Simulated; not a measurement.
Runs of the program on CaF2. It takes space group P4/mmm (No. 123, tetragonal). Conventional cell: a = 3.750 Å, b = 3.750 Å, c = 3.023 Å, α = 90.00°, β = 90.00°, γ = 90.00°. Ca (site symmetry 4/mmm) is surrounded by 8 F at 2.41 Å. F (site symmetry mmm) is surrounded by 4 Ca at 2.41 Å and 4 F at 2.65 Å. The cell comes from a database or a generator and needn't be the stable form of this composition.

```tsv
task	level	cell	k mesh	cutoff (eV)	smearing	points for each segment of the path	level	run kind	N empty bands	ecut chi	mesh quality	gap on the mesh (eV)	pressure (GPa)	relaxed volume (Å³/atom)
band structure	PBEsol	as given	7 × 7 × 9	420	fermi-dirac 0.05 eV	14	-	-	-	-	not flagged	5.10	-3.9	-
relaxation of cell and atoms	LDA	relaxed	7 × 7 × 9	420	fermi-dirac 0.05 eV	-	-	-	-	-	not flagged	4.93	0.0	12.76
band structure	r2SCAN	as given	7 × 7 × 9	500	fermi-dirac 0.05 eV	14	-	-	-	-	not flagged	5.87	-3.3	-
relaxation of cell and atoms	r2SCAN	relaxed	7 × 7 × 9	500	fermi-dirac 0.05 eV	-	-	-	-	-	not flagged	5.87	0.0	(c)
band structure	LDA	as given	8 × 8 × 8	420	fixed	-	lda	scf	-	-	not flagged	4.90	-8.1	-
relaxation of cell and atoms	PBE0	relaxed	4 × 4 × 4	420	fermi-dirac 0.05 eV	-	-	-	-	-	coarse	8.27	-	13.76
band structure	r2SCAN	as given	8 × 8 × 8	500	fixed	-	r2scan	scf	-	-	not flagged	5.81	-3.3	-
band structure	PBE0	as given	6 × 6 × 6	420	fixed	-	pbe0	scf	-	-	not flagged	8.26	-	-
relaxation of cell and atoms	PBEsol	relaxed	7 × 7 × 9	420	fermi-dirac 0.05 eV	-	-	-	-	-	not flagged	5.10	0.0	13.45
band structure	PBE0	as given	4 × 4 × 6	420	fermi-dirac 0.05 eV	4	-	-	-	-	not flagged	8.26	-	-
relaxation of cell and atoms	HSE06	relaxed	4 × 4 × 6	420	fermi-dirac 0.05 eV	-	-	-	-	-	not flagged	(a)	-	(b)
```

Alike in all rows: potentials or basis built-in PAW; no spin polarisation.

Question: Fill in the values left out.

Answer: (a) 7.48; (b) 13.79; (c) 13.57.

Caveats: some runs use coarse meshes; the PAW data sets come from PBE, with cores solved anew for the run's functional, which leaves a small shift of forces and pressure; the plane-wave basis is chosen anew once the cell has moved, so the energies of steps on either side of that aren't comparable (some runs); odd divisions of the mesh miss points on the zone boundary, where band edges often lie, so the gap on the mesh can be too wide (some runs); the k mesh misses the band edges, so the gap on the mesh is wider than the one along the path (some runs).

Not every run made on this cell is shown here.

Timing: 11 timed runs behind this (inputs of 3 atoms) took 1.7 s to 2.1 min of wall time each (median 19 s), on 1 to 2 threads of various AMD EPYC, Arm Neoverse and Intel Xeon processors, plus one NVIDIA H100 GPU for 2 of the runs. Of these: LDA band structure, 1.7 s on 2 threads; r2SCAN band structure (2 runs), 3.2 to 8.3 s each on 1 to 2 threads; r2SCAN cell relaxation, 12 s on 2 threads; PBEsol cell relaxation, 21 s on 2 threads; HSE06 cell relaxation, 29 s on one NVIDIA H100 GPU, with 2 threads; PBE0 band structure (2 runs), 37 s to 2.1 min each on 2 threads, plus one NVIDIA H100 GPU for one of the runs. This isn't a like-for-like benchmark. The hosts were shared, and the program was a development build.
